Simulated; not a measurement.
# RbAu: energy and pressure over a range of volumes

One table from this session's results is given with a row withheld; the runs are named, their logs left out.

Program: an electronic-structure code. Level of theory: DFT r²SCAN, scalar-relativistic. These are calculated values, not measurements.

### The system as given

It takes space group Pm-3m (No. 221, cubic). Conventional cell: a = 4.105 Å, b = 4.105 Å, c = 4.105 Å, α = 90.00°, β = 90.00°, γ = 90.00°. Rb (site symmetry m-3m) has 8 Au at 3.55 Å as nearest neighbours. Au (site symmetry m-3m) has 8 Rb at 3.55 Å as nearest neighbours.

Coordinates:

```cif
data_structure
_symmetry_space_group_name_H-M 'Pm-3m'
_symmetry_Int_Tables_number 221
_cell_length_a 4.1046
_cell_length_b 4.1046
_cell_length_c 4.1046
_cell_angle_alpha 90.000
_cell_angle_beta 90.000
_cell_angle_gamma 90.000
_cell_volume 69.15
loop_
_atom_site_label
_atom_site_type_symbol
_atom_site_symmetry_multiplicity
_atom_site_Wyckoff_symbol
_atom_site_fract_x
_atom_site_fract_y
_atom_site_fract_z
_atom_site_occupancy
Rb1 Rb 1 b 0.50000 0.50000 0.50000 1
Au1 Au 1 a 0.00000 0.00000 0.00000 1
```

The file gives the conventional cell by its symmetry; the runs use the cell typed in the input.

Structure from a Materials Project entry, not relaxed further.

Atoms are numbered in the order of the input: Rb1, Au2.

The first run:

input.yaml

```yaml
crystal:
  lattice:
    - [4.04911922, 0.0, 0.0]
    - [0.0, 4.04911922, 0.0]
    - [0.0, 0.0, 4.04911922]
  atoms:
    - { symbol: Rb, position: [0.5, 0.5, 0.5] }
    - { symbol: Au, position: [0.0, 0.0, 0.0] }
kpoints:
  mp_grid: { grid: [7, 7, 7] }
scf:
  occupations: { method: fermi_dirac, width: 0.01 }
hamiltonian:
  xc: r2scan
  pseudopotentials: { kind: all_electron, lapw: { basis_error: 0.00025 } }
output:
  forces: true
  stress: true
  eigenvalues: true
```

Steps of the session up to this table: Volume × 0.96, LAPW; Volume × 0.96, PAW; Volume × 0.96, crystal datasets; Volume × 0.98, LAPW; Volume × 0.98, PAW; Volume × 1.02, LAPW; Volume × 1.02, PAW; Volume × 1.04, LAPW; Volume × 1.04, PAW; Volume × 1.04, crystal datasets.

One table of the session follows, with a row left open; its other results are not shown here.

```
          method  volume (Å³/atom)  gap on the k mesh (eV)
            LAPW            33.193                    1.34
            LAPW            33.885                    1.35
            LAPW            34.576                    1.37
            LAPW            35.268                       ?
            LAPW            35.960                    1.40
             PAW            33.193                    1.34
             PAW            33.885                    1.35
             PAW            34.576                    1.37
             PAW            35.268                    1.38
             PAW            35.960                    1.40
crystal datasets            33.193                    1.34
crystal datasets            34.576                    1.37
crystal datasets            35.960                    1.40
```

Estimate the missing values for LAPW, 35.268.

The run gave: gap on the k mesh (eV): 1.39. In the column «gap on the k mesh (eV)» it lies between PAW, 35.268 (1.38) and LAPW, 35.960 (1.40).

Limits of these values: Warnings in the runs' records: gradients without spin orbit, crystal datasets made.

Run times: 13 timed runs behind this (inputs of 2 atoms) needed 5.3 to 24 s of wall time each (median 11 s), on one thread (processor not recorded). The program was a development build.
